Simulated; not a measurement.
Run this with the DFT code, driven from Python and show what comes out.

`elastic_sns.py`:
```python
# -*- coding: utf-8 -*-
"""Elastic constants of SnS."""

import dft as az
import numpy as np

SMEARING = "fixed"
FUNCTIONAL = "PBEsol"
SCF_TOL = 1e-09
KGRID = (8, 8, 8)


def main():
    crystal = (
        az.Lattice.of([0.0, 2.9, 2.9], [2.9, 0.0, 2.9], [2.9, 2.9, 0.0])
        .atom("Sn", [0.5, 0.5, 0.5])
        .atom("S", [0.0, 0.0, 0.0])
    )

    setup = (
        crystal.calculation()
        .occupations(SMEARING)
        .functional(FUNCTIONAL)
        .scf(tolerance=SCF_TOL)
        .kpoints(*KGRID)
    )
    out = setup.elastic("clamped-ion").run(threads=1)
    elastic = out.elastic

    C = np.asarray(elastic.c_gpa)
    for i in range(6):
        for j in range(i, 6):
            if abs(C[i, j]) > 0.05:
                print(f"C{i + 1}{j + 1} = {C[i, j]:.1f} GPa")
    print("smallest eigenvalue of C:", round(elastic.stability.min_eigenvalue_gpa, 1), "GPa; tensor positive definite:", elastic.stability.min_eigenvalue_gpa > 0)
    # averaged moduli need a positive definite tensor
    if elastic.stability.min_eigenvalue_gpa > 0:
        m = elastic.moduli
        print(f"K = {m.k_hill_gpa:.1f}, G = {m.g_hill_gpa:.1f}, E = {m.youngs_gpa:.1f} GPa, Poisson ratio {m.poisson:.3f}, K/G = {m.k_hill_gpa / m.g_hill_gpa:.2f}")


if __name__ == "__main__":
    main()
```

```console
$ python elastic_sns.py
DeckWarning: basis.ecutwfc = 420 eV, auto-derived from the records' recommended cutoffs: set by Sn (normal level)
DeckWarning: elastic: scf.convergence.dr2_threshold = 1e-9 eV (typed) is looser than the 1e-10 eV advised at elastic.amplitude = 2e-3. Elastic constants divide stress differences by the amplitude, so [...]
C11 = 134.6 GPa
C12 = 13.4 GPa
C13 = 13.4 GPa
C22 = 134.6 GPa
C23 = 13.4 GPa
C33 = 134.6 GPa
C44 = 20.4 GPa
C55 = 20.4 GPa
C66 = 20.4 GPa
smallest eigenvalue of C: 20.4 GPa; tensor positive definite: True
K = 53.8, G = 32.1, E = 80.3 GPa, Poisson ratio 0.251, K/G = 1.68
```
(Warnings from the package without file and line, shortened.)

What to keep in mind:
- The Fermi level of a run with fixed occupations marks the highest occupied state on its mesh, not mid-gap.
- A positive definite tensor excludes instabilities under uniform strain alone; phonons elsewhere in the zone can still be imaginary.
- The cell stands under -1.8 GPa at these settings.
- The starting cell is as deposited in a crystallographic database; the results hold for this polymorph, which needn't be the stable one.
- The constants belong to the cell that was strained; where it wasn't relaxed first it may be under stress.
- Hardware and time: 19 s on 1 thread of Intel(R) Xeon(R) Platinum 8259CL CPU @ 2.50GHz (Skylake/Cascade Lake), with other jobs on the host, peak memory 0.46 GiB.

(A comment or docstring line of the script was reworded after the run, the code is as it ran.)
